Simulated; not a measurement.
Debugging a comparison of magnetic orders of EuS, space group Fm-3m (unnamed code's Python interface).

Run as a notebook:

```python
import dft as az
import numpy as np
```

```python
def count_gap(report):
    # lowest empty less highest filled band, counting bands; zero where they overlap
    return max(report.get("gap_by_band_count_ev") or 0.0, 0.0)
```

```python
CELL = [
    (0.0, 5.957, 5.957),
    (2.9785, 0.0, 2.9785),
    (2.9785, 2.9785, 0.0),
]
ATOMS = [
    ("Eu", (0.0, 0.0, 0.0)),
    ("S", (0.25, 0.5, 0.5)),
    ("Eu", (0.5, 0.0, 0.0)),
    ("S", (0.75, 0.5, 0.5)),
]
```

```python
def build(moments):
    crystal = az.Crystal(lattice=az.Lattice.of(CELL))
    for (symbol, position), moment in zip(ATOMS, moments):
        crystal = crystal.atom(symbol, position, moment=moment or None)
    return crystal
```

```python
# starting moments in muB, one an atom
orders = {
    "FM": [7, 0, 7, 0],
    "AFM": [7, 0, -7, 0],
}
```

```python
rows = []
for label, moments in orders.items():
    job = (
        build(moments).calculation()
        .occupations(az.OccupationsMethod.FERMI_DIRAC, width=50 * az.meV)  # the run then minimises F = E - TS
        .kpoints(6)  # sampling of the Brillouin zone
        .functional(az.Functional.PBE)
        .pseudopotentials("paw")
        .basis(17 * az.Ha)
        .hubbard("Eu", "f", u_eff=5.0)
        .spin("collinear")  # spin-polarised run
        .band_table()
    )
    r = job.run(threads=1, backend="cpu").report
    rows.append((label, r["free_energy_ev"], r["magnetization_mub"], r["absolute_magnetization_mub"], max(abs(m) for m in r["site_moments_mub"]), count_gap(r)))
    print(label, "site moments:", [round(m, 2) for m in r["site_moments_mub"]])
```

    FM site moments: [6.86, -0.06, 6.86, -0.06]
    AFM site moments: [6.86, 0.0, -6.86, 0.0]

```python
# the same cell with no spin polarisation
plain = (
    build([0] * len(ATOMS)).calculation()
    .occupations(az.OccupationsMethod.FERMI_DIRAC, width=50 * az.meV)  # fractional filling near the Fermi level
    .kpoints(6)  # sampling of the Brillouin zone
    .functional(az.Functional.PBE)
    .pseudopotentials("paw")
    .basis(17 * az.Ha)
    .hubbard("Eu", "f", u_eff=5.0)  # penalises fractional filling of this shell
    .band_table()
)
r = plain.run(threads=1, backend="cpu").report
rows.append(("NM", r["free_energy"], 0.0, 0.0, 0.0, count_gap(r)))
```

    Traceback (most recent call last):
      File "<cell 7>", line 13, in <module>
        rows.append(("NM", r["free_energy"], 0.0, 0.0, 0.0, count_gap(r)))
                           ~^^^^^^^^^^^^^^^
    KeyError: 'free_energy'

Find the fault and give the corrected session.

The fault: the report has no such key (the free energy stands under free_energy_ev). The correction:

```diff
--- before
+++ after
@@
 r = plain.run(threads=1, backend="cpu").report
-rows.append(("NM", r["free_energy"], 0.0, 0.0, 0.0, count_gap(r)))
+rows.append(("NM", r["free_energy_ev"], 0.0, 0.0, 0.0, count_gap(r)))
```

Run as a notebook:

(earlier cells as before)

```python
# the same cell with no spin polarisation
plain = (
    build([0] * len(ATOMS)).calculation()
    .occupations(az.OccupationsMethod.FERMI_DIRAC, width=50 * az.meV)  # fractional filling near the Fermi level
    .kpoints(6)  # sampling of the Brillouin zone
    .functional(az.Functional.PBE)
    .pseudopotentials("paw")
    .basis(17 * az.Ha)
    .hubbard("Eu", "f", u_eff=5.0)  # penalises fractional filling of this shell
    .band_table()
)
r = plain.run(threads=1, backend="cpu").report
rows.append(("NM", r["free_energy_ev"], 0.0, 0.0, 0.0, count_gap(r)))
```

```python
lowest = min(row[1] for row in rows)
rows = [(row[0], 1000 * (row[1] - lowest) / 2, *row[2:]) for row in sorted(rows, key=lambda row: row[1])]
print("         order  meV/magnetic atom         net muB    absolute muB  largest site muB  gap by band count eV")
for row in rows:
    print(f"{str(row[0]):>14s}  {row[1]:17.2f}  {row[2]:14.3f}  {row[3]:14.3f}  {row[4]:16.3f}  {row[5]:20.3f}")
print("lowest of these starts:", rows[0][0])
```

             order  meV/magnetic atom         net muB    absolute muB  largest site muB  gap by band count eV
                FM               0.00          14.000          14.272             6.857                 0.458
               AFM               5.61          -0.000          14.157             6.858                 1.026
                NM            8377.86           0.000           0.000             0.000                 0.000
    lowest of these starts: FM

Notes:
- Open f shells: with a Hubbard U, without spin-orbit coupling; the state reached hangs on the start and needn't be the lowest.
- A gap by band count of zero or less means overlapping bands, a metal.
- Of the deposited cell: the entry's cell lengths or inner coordinates differ somewhat from later room-temperature determinations.
- The starting cell is as deposited in a crystallographic database; the results hold for this polymorph, which needn't be the stable one.
- Levels are Kohn-Sham eigenvalues on this mesh, without spin-orbit coupling.
- Each row is the state reached from that start at the given structure, not necessarily the lowest of its order; other orders weren't tried.
- It ran for 110 s on 1 thread of Arm Neoverse V2 (shared host), peak memory 0.64 GiB.

(Lines on the test bed's own set-up are left out of the output.)
